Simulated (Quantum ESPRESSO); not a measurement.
The system is KIO3.

```
I K O
1.0
     3.16980    1.83008    2.64140
    -3.16980    1.83008    2.64140
     0.00000   -3.66017    2.64140
I K O
1 1 3
Cartesian
  0.0000 0.0000 3.9621
  0.0000 0.0000 0.0737
  -1.3852 -0.7997 3.1581
  0.0000 1.5995 3.1581
  1.3852 -0.7997 3.1581
```

```yaml
Program: Quantum ESPRESSO 7.5
Task: single point
Functional: PBE
Potentials_or_basis: SSSP 1.3 efficiency PBE
Cutoff: 816 eV
Density_cutoff: 6531 eV
k_mesh: 6 × 6 × 6
Occupations: fermi-dirac, width 0.05 eV
Spin: no spin polarisation
```

On this cell: pressure 11.7 GPa; largest force 4.934 eV/Å; band gap on the k mesh 2.90 eV, direct.

The same run follows on a disturbed copy (atoms moved at random, drawn with an rms of 0.05 Å):

```
I K O
1.0
     3.16980    1.83008    2.64140
    -3.16980    1.83008    2.64140
     0.00000   -3.66017    2.64140
I K O
1 1 3
Direct
  0.50340 0.49835 0.49606
  0.01183 0.00680 0.01477
  0.09782 0.54350 0.54992
  0.54838 0.53555 0.10366
  0.55099 0.11374 0.53699
```

Question: What changes?

Answer: The energy moves by +7.2 meV/atom; pressure 11.2 GPa; largest force 5.664 eV/Å; band gap on the k mesh 2.75 eV, direct.

Forces in eV/Å, atoms in the order of the input:
```
I   -2.902 -0.421  4.846
K   -0.008  0.033 -0.121
O   -1.052 -0.537 -0.657
O   -0.133  3.357 -1.703
O    4.096 -2.433 -2.365
```

Stress tensor (GPa, compression positive):
```
12.62 -4.30 -3.90
-4.30 13.71 -0.66
-3.90 -0.66  7.40
```

Caveats: spin-orbit coupling is left out, which moves the levels of the heavy elements; forces of over 1 eV/Å show positions far from the minimum, so gaps and moduli don't describe the material at rest (some runs).

A k mesh can miss the band edges.

Run times: of two timed runs behind this (PBE single point; inputs of 5 atoms), the shorter needed 80 s of wall time and the longer 4.6 min, on one thread of Arm Neoverse V1. Launch command: `OMP_NUM_THREADS=1 pw.x -in pw.in > pw.out`. The hosts were shared, so the times are rough.
